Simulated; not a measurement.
The system is BaF2 (Frankdicksonite).

```xyz
3
Lattice="0.0000 3.1000 3.1000 3.1000 0.0000 3.1000 3.1000 3.1000 0.0000" Properties=species:S:1:pos:R:3 pbc="T T T"
Ba    0.0000    0.0000    0.0000
F     4.6501    4.6501    4.6501
F     1.5500    1.5500    1.5500
```

```yaml
Program: an electronic-structure code
Task: relaxation of cell and atoms
Functional: PBEsol
Potentials_or_basis: built-in PAW
Cutoff: "420 eV (not typed: the program's choice for these potentials)"
k_mesh: 8 × 8 × 8
Occupations: fermi-dirac, width 0.05 eV
Spin: no spin polarisation
```

At the start: volume 19.86 Å³/atom.

How do energy, volume and symmetry change on relaxing?

It ends after 6 steps and the volume is 19.27 Å³/atom (-3.0 %); space group Fm-3m (No. 225, to 0.05 Å).

Step by step:
```tsv
step	energy change (eV)	largest force (eV/Å)	volume (Å³)
1	0.0000	0.0000	59.58
2	-0.0135	0.0000	58.01
3	-0.0137	0.0000	57.93
4	-0.0100	0.0000	57.93
5	-0.0104	0.0000	57.81
6	-0.0101	0.0000	57.81
```

Final structure:
```xyz
3
Lattice="0.0000 3.0689 3.0689 3.0689 0.0000 3.0689 3.0689 3.0689 0.0000" Properties=species:S:1:pos:R:3 pbc="T T T"
Ba    0.0000    0.0000    0.0000
F     4.6034    4.6034    4.6034
F     1.5345    1.5345    1.5345
```

Caveat: the plane-wave basis is chosen anew once the cell has moved, so the energies of steps on either side of that aren't comparable; the pressure holds a Pulay correction of +0.4 GPa for the finite cutoff; the PAW data sets come from PBE, with cores solved anew for the run's functional, which leaves a small shift of forces and pressure.

Time and hardware: the PBEsol cell relaxation behind this (3 atoms in its input) took 6.5 s on 2 threads of Arm Neoverse V1, with a peak memory of 0.34 GiB. Launch command: `dft run input.yaml --threads 2 --pin off --max-ram 5632MiB --backend cpu --events-out ev --progress --plain --runs-dir out`. The host was shared, and the program was a development build.
